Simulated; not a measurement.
Runs of the program on CaF2. It takes space group P4/mmm (No. 123, tetragonal). Conventional cell: a = 3.750 Å, b = 3.750 Å, c = 3.023 Å, α = 90.00°, β = 90.00°, γ = 90.00°. Ca (site symmetry 4/mmm) has 8 F at 2.41 Å as nearest neighbours. F (site symmetry mmm) is surrounded by 4 Ca at 2.41 Å and 4 F at 2.65 Å. The cell comes from a database or a generator and needn't be the stable form of this composition.

```tsv
task	level	cutoff (eV)	basis error allowed	gap on the mesh (eV)	pressure (GPa)	V0 of scaled cells (Å³/atom)	B0 (GPa)
equation of state	r2SCAN	-	0.002 eV/atom	-	-	13.58	87
single point	PBEsol	252	0.001 eV/atom	(a)	-3.9	-	-
band structure	PBEsol	232	0.002 eV/atom	5.10	-3.9	-	-
equation of state	PBEsol	-	0.001 eV/atom	-	-	13.45	84
equation of state	PBEsol	-	0.002 eV/atom	-	-	13.45	84
```

Alike in all rows: potentials or basis all-electron LAPW, scalar-relativistic; no spin polarisation; cell as given; k mesh 7 × 7 × 9; smearing fermi-dirac 0.05 eV.

Task: Fill in the values left out.

Result: (a) 5.11.

Caveats: the cell was scaled at fixed shape and fractional positions, which overstates the stiffness of a crystal with free parameters, most of all of layers and chains (some runs); an odd mesh through Γ misses points on the zone boundary, where band edges often lie (some runs).

Not every run made on this cell is shown here.

Wall time of the runs with 3 atoms in the input: PBEsol single point, 5.5 s; PBEsol band structure, 6.5 s; PBEsol equation of state (2 runs), 36 to 39 s each; r2SCAN equation of state, 47 s. They ran on 2 threads of Arm Neoverse V1 or Arm Neoverse V2. The times give a sense of scale, and aren't a controlled comparison. The hosts were shared with other jobs. The program was a development build.
